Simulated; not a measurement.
Geometry optimisation: input, command and trajectory.

```yaml
crystal:
  lattice:
    - [2.4949881351, 1.4404820714, 3.619201781]
    - [-2.4949881351, 1.4404820714, 3.619201781]
    - [0.0, -2.8809641428, 3.619201781]
  atoms:
    - { symbol: Mg, position: [0.3739990258, 0.3739990258, 0.3739990258] }
    - { symbol: Mg, position: [0.6260009742, 0.6260009742, 0.6260009742] }
    - { symbol: Ni, position: [0.0, 0.0, 0.5] }
    - { symbol: Ni, position: [0.0, 0.5, 0.0] }
    - { symbol: Ni, position: [0.5, 0.0, 0.0] }
    - { symbol: P, position: [0.0, 0.0, 0.0] }
basis:
  ecutwfc: 420
kpoints:
  mp_grid: { grid: [9, 9, 9] }
hamiltonian:
  xc: pbe
  dispersion: d3bj
scf:
  occupations: { method: gaussian, width: 0.1 }
output:
  forces: true
  stress: true
  eigenvalues: true
  write_density: true
  write_potential: true
  elf: true
  volumetric_format: npy
relax:
  adjacent_minimum: "off"
  f_tol: 0.005
  max_steps: 50
  cell: { stress_tol: 0.05 }
```

```bash
dft run input.yaml --threads 1 --pin off --max-ram 2560MiB --backend cpu --events-out ev --progress --plain --runs-dir out
```

The calculation used DFT PBE+D3(BJ), scalar-relativistic, plane waves, PAW.

Of 6 frames 6 are shown, positions in Å and forces in eV/Å; the SCF threshold varies from step to step. Steps run on the plane waves of an earlier cell, with a Pulay correction in the pressure. The basis is chosen afresh for the last frame, the zero of the energies, and at times for earlier ones too; energy and pressure step there, also at an unchanged geometry. Spin polarisation was left out; whether the Ni atoms would carry moments isn't shown by this run.

```xyz
6
Lattice="2.4950 1.4405 3.6192 -2.4950 1.4405 3.6192 0.0000 -2.8810 3.6192" Properties=species:S:1:pos:R:3:forces:R:3 pbc="T T T" step=1 free_energy_over_end_meV_per_atom=10.34 pressure_GPa=-5.71
Mg    0.0000    0.0000    4.0607    0.0000    0.0000    0.0032
Mg    0.0000    0.0000    6.7969    0.0000    0.0000   -0.0032
Ni    0.0000   -1.4405    1.8096    0.0000    0.0000    0.0000
Ni   -1.2475    0.7202    1.8096    0.0000    0.0000    0.0000
Ni    1.2475    0.7202    1.8096    0.0000    0.0000    0.0000
P     0.0000    0.0000    0.0000    0.0000    0.0000    0.0000
6
Lattice="2.4675 1.4246 3.5987 -2.4675 1.4246 3.5987 0.0000 -2.8493 3.5987" Properties=species:S:1:pos:R:3:forces:R:3 pbc="T T T" step=2 free_energy_over_end_meV_per_atom=1.36 pressure_GPa=-2.26
Mg    0.0000    0.0000    4.0410    0.0000    0.0000    0.0024
Mg    0.0000    0.0000    6.7551    0.0000    0.0000   -0.0024
Ni    0.0000   -1.4246    1.7993    0.0000    0.0000    0.0000
Ni   -1.2338    0.7123    1.7993    0.0000    0.0000    0.0000
Ni    1.2338    0.7123    1.7993    0.0000    0.0000    0.0000
P     0.0000    0.0000    0.0000    0.0000    0.0000    0.0000
6
Lattice="2.4533 1.4164 3.5781 -2.4533 1.4164 3.5781 0.0000 -2.8329 3.5781" Properties=species:S:1:pos:R:3:forces:R:3 pbc="T T T" step=3 free_energy_over_end_meV_per_atom=-0.12 pressure_GPa=0.17
Mg    0.0000    0.0000    4.0206    0.0000    0.0000   -0.0150
Mg    0.0000    0.0000    6.7136    0.0000    0.0000    0.0150
Ni    0.0000   -1.4164    1.7890    0.0000    0.0000    0.0000
Ni   -1.2267    0.7082    1.7890    0.0000    0.0000    0.0000
Ni    1.2267    0.7082    1.7890    0.0000    0.0000    0.0000
P     0.0000    0.0000    0.0000    0.0000    0.0000    0.0000
6
Lattice="2.4545 1.4171 3.5770 -2.4545 1.4171 3.5770 0.0000 -2.8342 3.5770" Properties=species:S:1:pos:R:3:forces:R:3 pbc="T T T" step=4 free_energy_over_end_meV_per_atom=-0.12 pressure_GPa=0.09
Mg    0.0000    0.0000    4.0161    0.0000    0.0000    0.0217
Mg    0.0000    0.0000    6.7150    0.0000    0.0000   -0.0217
Ni    0.0000   -1.4171    1.7885    0.0000    0.0000    0.0000
Ni   -1.2273    0.7086    1.7885    0.0000    0.0000    0.0000
Ni    1.2273    0.7086    1.7885    0.0000    0.0000    0.0000
P     0.0000    0.0000    0.0000    0.0000    0.0000    0.0000
6
Lattice="2.4552 1.4175 3.5775 -2.4552 1.4175 3.5775 0.0000 -2.8350 3.5775" Properties=species:S:1:pos:R:3:forces:R:3 pbc="T T T" step=5 free_energy_over_end_meV_per_atom=-0.13 pressure_GPa=-0.01
Mg    0.0000    0.0000    4.0184    0.0000    0.0000   -0.0001
Mg    0.0000    0.0000    6.7140    0.0000    0.0000    0.0001
Ni    0.0000   -1.4175    1.7887    0.0000    0.0000    0.0000
Ni   -1.2276    0.7087    1.7887    0.0000    0.0000    0.0000
Ni    1.2276    0.7087    1.7887    0.0000    0.0000    0.0000
P     0.0000    0.0000    0.0000    0.0000    0.0000    0.0000
6
Lattice="2.4552 1.4175 3.5775 -2.4552 1.4175 3.5775 0.0000 -2.8350 3.5775" Properties=species:S:1:pos:R:3:forces:R:3 pbc="T T T" step=6 free_energy_over_end_meV_per_atom=0.00 pressure_GPa=0.01
Mg    0.0000    0.0000    4.0184    0.0000    0.0000   -0.0001
Mg    0.0000    0.0000    6.7140    0.0000    0.0000    0.0001
Ni    0.0000   -1.4175    1.7887    0.0000    0.0000    0.0000
Ni   -1.2276    0.7087    1.7887    0.0000    0.0000    0.0000
Ni    1.2276    0.7087    1.7887    0.0000    0.0000    0.0000
P     0.0000    0.0000    0.0000    0.0000    0.0000    0.0000
```

The run took 2.4 min on 1 thread of Arm Neoverse V1 (shared host), peak memory 0.52 GiB.